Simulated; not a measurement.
# Sr2Bi: frozen-core PAW against all-electron methods

```yaml
crystal:
  lattice:
    - [-2.50500, 2.50500, 8.84000]
    - [2.50500, -2.50500, 8.84000]
    - [2.50500, 2.50500, -8.84000]
  atoms:
    - { symbol: Sr, position: [0.50000, 0.00000, 0.50000] }
    - { symbol: Sr, position: [0.00000, 0.50000, 0.50000] }
    - { symbol: Sr, position: [0.32900, 0.32900, 0.00000] }
    - { symbol: Sr, position: [0.67100, 0.67100, 0.00000] }
    - { symbol: Bi, position: [0.13800, 0.13800, 0.00000] }
    - { symbol: Bi, position: [0.86200, 0.86200, 0.00000] }
```

Atoms are numbered in the order listed.

The cell is COD entry 9008355, as deposited and not checked against the literature; nothing was relaxed.

No spin–orbit coupling, which matters for the heavy atoms here.

Methods: DFT, PBE, PAW with the program's default frozen-core files, scalar-relativistic; DFT, PBE, all-electron PAW with datasets made for the crystal, scalar-relativistic; DFT, PBE, all-electron LAPW, scalar-relativistic.

For PAW: a Γ-centred 6×6×8 k mesh, Fermi–Dirac smearing of 0.05 eV, cutoff 420 eV, no spin polarisation; this mesh doesn't keep the crystal's whole symmetry, which leaves small spurious terms. The crystal-made all-electron datasets (AE datasets) take a cutoff of 240 eV at this cell. LAPW targets a basis error of 1 meV/atom. The runs share mesh, smearing and spin set-up. Plane-wave (PAW) pressures include the program's estimate of the Pulay term.

Stress and pressure are positive in compression.

Levels count from the Fermi level.

```json
{"quantity": "pressure (GPa)", "PAW": "2.26", "AE datasets": "2.26", "LAPW": "2.26"}
{"quantity": "stress xx (GPa)", "PAW": "2.12", "AE datasets": "2.12", "LAPW": "2.12"}
{"quantity": "stress zz (GPa)", "PAW": "2.53", "AE datasets": "2.53", "LAPW": "2.54"}
{"quantity": "force on Sr3, z (eV/Å)", "PAW": "-0.379", "AE datasets": "-0.379", "LAPW": "-0.379"}
{"quantity": "force on Bi5, z (eV/Å)", "PAW": "-0.073", "AE datasets": "-0.072", "LAPW": "-0.073"}
{"quantity": "highest filled level at X (eV)", "PAW": "-0.295", "AE datasets": "-0.295", "LAPW": "-0.295"}
{"quantity": "lowest empty level at X (eV)", "PAW": "0.015", "AE datasets": "0.015", "LAPW": "0.015"}
{"quantity": "highest filled level at M (eV)", "PAW": "-1.016", "AE datasets": "-1.016", "LAPW": "-1.016"}
{"quantity": "lowest empty level at M (eV)", "PAW": "0.114", "AE datasets": "0.115", "LAPW": "0.115"}
{"quantity": "highest filled level at S0 (eV)", "PAW": "-0.471", "AE datasets": "-0.471", "LAPW": "-0.471"}
{"quantity": "lowest empty level at S0 (eV)", "PAW": "0.896", "AE datasets": "0.896", "LAPW": "0.897"}
```

PAW's pressure differs from the LAPW value by about 0.01 GPa or less.

Timing: 3 timed runs behind this (inputs of 6 atoms) needed 44 s to 1.8 min of wall time each, on 2 threads (processor not recorded). The program was a development build.
